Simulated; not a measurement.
# Calculated field gradients at the nuclei for In2O3

The cell is a Materials Project structure (computed, not necessarily an observed phase) whose atoms were relaxed with r2SCAN, the cell held.

```xyz
10
Lattice="2.7581 1.5924 4.8637 -2.7581 1.5924 4.8637 0.0000 -3.1848 4.8637" Properties=species:S:1:pos:R:3 pbc="T T T"
In    0.0000    0.0000    9.3832
In    0.0000    0.0000   12.5034
In    0.0000    0.0000    5.2078
In    0.0000    0.0000    2.0877
O    -1.9393   -0.1741    6.0796
O     0.8188    1.7665    6.0796
O     1.1204   -1.5924    6.0796
O     1.9393    0.1741    8.5115
O    -1.1204    1.5924    8.5115
O    -0.8188   -1.7665    8.5115
```

Sites (sets of like atoms) are named by element and the number of their first atom in this list.

Computed with an electronic-structure code: DFT, r2SCAN, plane waves and PAW, scalar-relativistic, 500 eV cutoff, Γ-centred 6×6×6 k-points, Fermi–Dirac smearing 0.01 eV.

V_zz is the principal component of the electric field gradient with the largest magnitude, η = (V_xx − V_yy)/V_zz and C_Q = eQV_zz/h. Directions are in the Cartesian axes of the cell vectors above, for the atom listed; none is given where the gradient is under 0.02 or η is above 0.95.

| site | first atom | first shell | V_zz (10²¹ V/m²) | η | direction of V_zz (x, y, z) |
| --- | --- | --- | --- | --- | --- |
| In | 1 | 6 O at 2.13–2.26 Å | 4.44 | 0.00 | 0.00 0.00 1.00 |
| O | 5 | 4 In at 2.13–2.26 Å | -4.35 | 0.55 | 0.52 -0.30 0.80 |

An axis of threefold or higher order runs through In, so V_zz lies along it and η is zero.

Without spin–orbit coupling (the program notes it for In) the gradients can shift by some per cent, and by up to a factor of two, as the program warns.

The run behind this (10 atoms in its input) needed 81 s (wall time) on one thread of Arm Neoverse V2, with a peak memory of 0.99 GiB. Command: `dft run input.yaml --threads 1 --pin off --max-ram 3072MiB --backend cpu --events-out ev --progress --plain --runs-dir out`. The host was shared with other jobs. The program was a development build.
